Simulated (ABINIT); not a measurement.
# NbC (Niobocarbide) (Fm-3m) in ABINIT: reference runs

How does NbC (Niobocarbide) come out in PBEsol? The cell is run as given.

Program: ABINIT 10.8.3 (patched build). These are calculated values, not measurements. Logs are shortened: lines on timing, memory, paths and dates and some standing lists are left out, and cuts for length are marked. The log counts tension as positive stress, the text compression.

**1. The structure**

Symmetry: Fm-3m, No. 225, cubic system. The conventional cell has a = 4.469 Å, b = 4.469 Å, c = 4.469 Å, α = 90.00°, β = 90.00°, γ = 90.00°. Nb (site symmetry m-3m) is surrounded by 6 C at 2.23 Å. Around C (site symmetry m-3m) lie 6 Nb at 2.23 Å.

**2. Single point, PBEsol**

Contents of run.abi:

```
pp_dirpath "./"
pseudos "Nb.upf, C.upf"

acell 3.1601309158 3.1601309158 3.1601309158 Angstrom
rprim
     0.0000000000     0.7071067812     0.7071067812
     0.7071067812     0.0000000000     0.7071067812
     0.7071067812     0.7071067812     0.0000000000
ntypat 2
znucl 41 6
natom 2
typat 1 2
xred
     0.0000000000     0.0000000000     0.0000000000
     0.5000000000     0.5000000000     0.5000000000

ecut 41.0

kptopt 1
ngkpt 10 10 10
nshiftk 1
shiftk 0.0 0.0 0.0

ixc -116133

nband 13
occopt 3
tsmear 0.00183747

nstep 100
tolvrs 1.0e-10

iomode 3
prtwf 0
prteig 0
prtebands 0
enunit 1
prtden 1
prtvha 1
prtvclmb 1
prtpot 1
prtelf 1
```

Potentials or basis: PseudoDojo NC SR PBEsol v0.4.1 standard.

Command:

```sh
$ mpirun --bind-to none -np 4 abinit run.abi > log 2>&1
```

run.abo:

```text
.Version 10.8.3 of ABINIT
 Symmetries : space group Fm -3 m (#225); Bravais cF (face-center cubic)
================================================================================
 Values of the parameters that define the memory need of the present run
     intxc =       0    ionmov =       0      iscf =       7    lmnmax =       6
     lnmax =       6     mgfft =      36  mpssoang =       3    mqgrid =    3001
     natom =       2  nloc_mem =       1    nspden =       1   nspinor =       1
    nsppol =       1      nsym =      48    n1xccc =    2501    ntypat =       2
    occopt =       3   xclevel =       2
       mpw =        1906          nfft =       46656          nkpt =          47
================================================================================
================================================================================

--------------------------------------------------------------------------------
------------- Echo of variables that govern the present computation ------------
--------------------------------------------------------------------------------
 -outvars: echo values of preprocessed input variables --------
            acell      5.9717819529E+00  5.9717819529E+00  5.9717819529E+00 Bohr
              amu      9.29063800E+01  1.20110000E+01
             ecut      4.10000000E+01 Hartree
           enunit           1
              ixc     -116133
         kptrlatt       10    0    0      0   10    0      0    0   10
          kptrlen      5.97178195E+01
            natom           2
            nband          13
            ngfft          36      36      36
             nkpt          47
            nstep         100
             nsym          48
           ntypat           2
           occopt           3
        prtebands           0
           prteig           0
           prtelf           1
           prtpot           1
         prtvclmb           1
           prtvha           1
            prtwf           0
            rprim      0.0000000000E+00  7.0710678120E-01  7.0710678120E-01
                       7.0710678120E-01  0.0000000000E+00  7.0710678120E-01
                       7.0710678120E-01  7.0710678120E-01  0.0000000000E+00
          spgroup         225
           tolvrs      1.00000000E-10
           tsmear      1.83747000E-03 Hartree
            typat      1  2
           xangst      0.0000000000E+00  0.0000000000E+00  0.0000000000E+00
                       2.2345500000E+00  2.2345500000E+00  2.2345500000E+00
            xcart      0.0000000000E+00  0.0000000000E+00  0.0000000000E+00
                       4.2226875147E+00  4.2226875147E+00  4.2226875147E+00
             xred      0.0000000000E+00  0.0000000000E+00  0.0000000000E+00
                       5.0000000000E-01  5.0000000000E-01  5.0000000000E-01
            znucl       41.00000    6.00000

================================================================================

 chkinp: Checking input parameters for consistency.

[... 101 lines left out ...]
...

 Integrated electronic density in atomic spheres:
 ------------------------------------------------
 Atom  Sphere_radius  Integrated_density
    1        2.00000          9.40295808
    2        2.00000          3.98644994
================================================================================

 ----iterations are completed or convergence reached----

 Mean square residual over all n,k,spin=   13.838E-08; max=  44.675E-06
 reduced coordinates (array xred) for    2 atoms
       0.000000000000      0.000000000000      0.000000000000
       0.500000000000      0.500000000000      0.500000000000
 rms dE/dt=  0.0000E+00; max dE/dt=  0.0000E+00; dE/dt below (all hartree)
    1       0.000000000000      0.000000000000      0.000000000000
    2       0.000000000000      0.000000000000      0.000000000000

 cartesian coordinates (angstrom) at end:
    1      0.00000000000000     0.00000000000000     0.00000000000000
    2      2.23455000004195     2.23455000004195     2.23455000004195

 cartesian forces (hartree/bohr) at end:
    1     -0.00000000000000    -0.00000000000000    -0.00000000000000
    2     -0.00000000000000    -0.00000000000000    -0.00000000000000
 frms,max,avg= 0.0000000E+00 0.0000000E+00   0.000E+00  0.000E+00  0.000E+00 h/b

 cartesian forces (eV/Angstrom) at end:
    1     -0.00000000000000    -0.00000000000000    -0.00000000000000
    2     -0.00000000000000    -0.00000000000000    -0.00000000000000
 frms,max,avg= 0.0000000E+00 0.0000000E+00   0.000E+00  0.000E+00  0.000E+00 e/A
 length scales=  5.971781952876  5.971781952876  5.971781952876 bohr
              =  3.160130915800  3.160130915800  3.160130915800 angstroms
 Fermi (or HOMO) energy (eV) =  15.18088   Average Vxc (eV)= -13.59097
 Eigenvalues (   eV  ) for nkpt=  47  k points:
 kpt#   1, nband= 13, wtk=  0.00100, kpt=  0.0000  0.0000  0.0000 (reduced coord)
 -40.38315  -16.13435  -16.13435  -16.13435    1.82523   13.91146   13.91146   13.91146
  15.05672   15.05672   15.05672   15.59650   15.59650
 prteigrs : prtvol=0 or 1, do not print more k-points.

--- !EnergyTerms
iteration_state     : {dtset: 1, }
comment             : Components of total free energy in Hartree
kinetic             :  2.20800102731752E+01
hartree             :  7.33370073266372E+00
xc                  : -1.51262216064921E+01
Ewald energy        : -5.69265248956898E+01
psp_core            :  2.25965995582041E+00
local_psp           : -3.55401061171640E+01
non_local_psp       :  7.61620360341476E+00
internal            : -6.83032780542718E+01
'-kT*entropy'       : -1.05743806336068E-04
total_energy        : -6.83033837980781E+01
total_energy_eV     : -1.85862975843698E+03
band_energy         : -3.40421200444352E+00
...

 Cartesian components of stress tensor (hartree/bohr^3)
  sigma(1 1)=  1.29260280E-04  sigma(3 2)=  0.00000000E+00
  sigma(2 2)=  1.29260280E-04  sigma(3 1)=  0.00000000E+00
  sigma(3 3)=  1.29260280E-04  sigma(2 1)=  0.00000000E+00

-Cartesian components of stress tensor (GPa)         [Pressure= -3.8030E+00 GPa]
- sigma(1 1)=  3.80296875E+00  sigma(3 2)=  0.00000000E+00
- sigma(2 2)=  3.80296875E+00  sigma(3 1)=  0.00000000E+00
- sigma(3 3)=  3.80296875E+00  sigma(2 1)=  0.00000000E+00

== END DATASET(S) ==============================================================
================================================================================

 -outvars: echo values of variables after computation  --------
            acell      5.9717819529E+00  5.9717819529E+00  5.9717819529E+00 Bohr
           etotal     -6.8303383798E+01
            fcart     -0.0000000000E+00 -0.0000000000E+00 -0.0000000000E+00
                      -0.0000000000E+00 -0.0000000000E+00 -0.0000000000E+00
            rprim      0.0000000000E+00  7.0710678120E-01  7.0710678120E-01
                       7.0710678120E-01  0.0000000000E+00  7.0710678120E-01
                       7.0710678120E-01  7.0710678120E-01  0.0000000000E+00
           strten      1.2926028044E-04  1.2926028044E-04  1.2926028044E-04
                       0.0000000000E+00  0.0000000000E+00  0.0000000000E+00
           xangst      0.0000000000E+00  0.0000000000E+00  0.0000000000E+00
                       2.2345500000E+00  2.2345500000E+00  2.2345500000E+00
             xred      0.0000000000E+00  0.0000000000E+00  0.0000000000E+00
                       5.0000000000E-01  5.0000000000E-01  5.0000000000E-01
 Calculation completed.
```

It took 22 s on 4 MPI ranks of Intel Xeon Platinum 8488C (Sapphire Rapids), shared host; peak memory 0.28 GiB.

Results:

| Quantity | Value |
| --- | --- |
| Free energy | -1858.6298 eV |
| Pressure | -3.8 GPa |
| Band gap on the k mesh | none (metal or under the smearing width) |
| Valence electrons inside the program's atomic spheres | Nb 9.40; C 3.99 |

Levels at points of the mesh, in eV from the Fermi level:
```tsv
k point	band 5	band 6	band 7	band 8	band 9	band 10	band 11	band 12	band 13
(0.00, 0.00, 0.00)	-13.36	-1.27	-1.27	-1.27	-0.12	-0.12	-0.12	0.42	0.42
(0.50, 0.00, 0.00)	-9.64	-7.53	-5.07	-5.07	2.21	2.21	3.64	5.83	9.04
(0.50, 0.50, 0.00)	-12.00	-4.16	-3.79	-1.23	-1.23	2.07	3.31	3.31	6.60
```
